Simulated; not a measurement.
# How the vibrations of TiB change with volume

Theory: DFT LDA, scalar-relativistic, plane waves, PAW. Settings: 420 eV plane-wave cutoff, Γ-centred 16×16×16 mesh, Fermi-Dirac smearing of 0.15 eV. No spin polarisation. Phonons by linear response, acoustic sum rule imposed.

The cell, relaxed at this level:
```yaml
crystal:
  lattice:
    - [0.00000, 2.43189, 2.43189]
    - [2.43189, 0.00000, 2.43189]
    - [2.43189, 2.43189, 0.00000]
  atoms:
    - { symbol: Ti, position: [0.75000, 0.75000, 0.75000] }
    - { symbol: B, position: [0.00000, 0.00000, 0.00000] }
```

In a metal, frequencies depend on the k mesh and the smearing, soft modes most.

Cells at 0.98 and 1.02 times the equilibrium volume were relaxed in shape and atoms as far as symmetry leaves them free; γ = −d ln ν / d ln V, modes matched by rank.

(1) Give the optical frequencies at Γ (cm⁻¹) at the three volumes and the mode Grüneisen parameters.

(2) What pressures hold the two strained cells, and what bulk modulus follows?

Answers

(1)
```
0.98 V    V  1.02 V     γ  degeneracy
   560  547     534  1.19           3
```

(2) 2.36 GPa at 0.98 V and -2.14 GPa at 1.02 V, so B = −dP/d ln V ≈ 113 GPa.

Wall time of the runs, where recorded: LDA single point (2 runs, 2 atoms), 4 to 4.2 s each; LDA cell relaxation (2 atoms), 18 s; LDA phonon run (3 runs), 30 to 36 s each. They ran on one thread of Arm Neoverse V1 or Arm Neoverse V2. This isn't a like-for-like benchmark. The hosts were shared, and the program was a development build.
